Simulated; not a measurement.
The system is SrCu2As2.

```
Sr As Cu
1.0
    -2.09277    2.09277    5.41093
     2.09277   -2.09277    5.41093
     2.09277    2.09277   -5.41093
Sr As Cu
1 2 2
Direct
  0.00000 0.00000 0.00000
  0.37027 0.37027 0.00000
  0.62973 0.62973 0.00000
  0.75000 0.25000 0.50000
  0.25000 0.75000 0.50000
```

The cell is a database's computed one.

Base run:

```yaml
Program: an electronic-structure code
Functional: PBE
Potentials_or_basis: built-in PAW
Cutoff: "420 eV (not typed: the program's choice for these potentials)"
k_mesh: 7 × 7 × 7
Occupations: fermi-dirac, width 0.05 eV
Spin: spin-orbit coupling, no magnetisation
```

Its results: band gap on the k mesh none (metal or under the smearing width); pressure 2.0 GPa; largest force 0.142 eV/Å.

Problem. The run is repeated on the same cell with these changes: functional from PBE to LDA. What comes out?

Solution. Band gap on the k mesh none (metal or under the smearing width); pressure -5.0 GPa; largest force 0.195 eV/Å.

LDA binds more tightly than PBE, so the same cell stands under less pressure.

Caveats: the PAW data sets come from PBE, with cores solved anew for the run's functional, which leaves a small shift of forces and pressure (some runs).

Wall time of the runs with 5 atoms in the input: LDA band structure with spin-orbit coupling, 68 s; PBE band structure with spin-orbit coupling, 70 s. They ran on 2 threads of AMD EPYC 9R45 (Zen 5). Each time covers all that its run computed. The hosts were shared, so the times are rough. The program was a development build.
